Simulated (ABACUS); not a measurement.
Crystal: MgSe.

```
Se Mg
1.0
     0.00000    2.72550    2.72550
     2.72550    0.00000    2.72550
     2.72550    2.72550    0.00000
Se Mg
1 1
Direct
  0.50000 0.50000 0.50000
  0.00000 0.00000 0.00000
```

- Program: ABACUS 3.10.1
- Task: single point
- Functional: PBE
- Potentials or basis: PseudoDojo NC SR 0.4.1 PBE standard
- Cutoff: 1361 eV
- Density cutoff: 5442 eV
- Basis: DZP LCAO (the cutoffs set its grid)
- k mesh: 8 × 8 × 8
- Occupations: fermi-dirac, width 0.05 eV
- Spin: no spin polarisation

On this cell: pressure 3.0 GPa; largest force zero by symmetry; band gap on the k mesh 1.73 eV, indirect (least direct gap 2.59 eV).

The same run follows on a disturbed copy (atoms moved at random, drawn with an rms of 0.05 Å):

```
CELL_PARAMETERS angstrom
0.00000 2.72550 2.72550
2.72550 0.00000 2.72550
2.72550 2.72550 0.00000
ATOMIC_POSITIONS crystal
Se 0.48691 0.50455 0.49757
Mg 0.00322 0.99083 0.99151
```

Q: What changes?

A: The energy moves by +2.6 meV/atom; pressure 3.1 GPa; largest force 0.172 eV/Å; band gap on the k mesh 1.73 eV, indirect (least direct gap 2.59 eV).

Forces on the atoms (eV/Å):
```
Se  -0.152  0.078  0.020
Mg   0.152 -0.078 -0.020
```

Stress tensor (GPa, compression positive):
```
3.25 0.02 0.01
0.02 3.03 0.00
0.01 0.00 2.95
```

Caveats: the atomic orbitals were generated for these runs and aren't a published set; the basis of atomic orbitals isn't converged, which shifts pressures, moduli and gaps.

A k mesh can miss the band edges.

Run times: of two timed runs behind this (PBE single point; inputs of 2 atoms), the shorter needed 4.1 s of wall time and the longer 6.5 s, on 4 MPI ranks of AMD EPYC 7B13 (Zen 3). Launch command: `OMP_NUM_THREADS=1 mpirun -np 4 abacus > log`. The hosts were shared with other jobs.
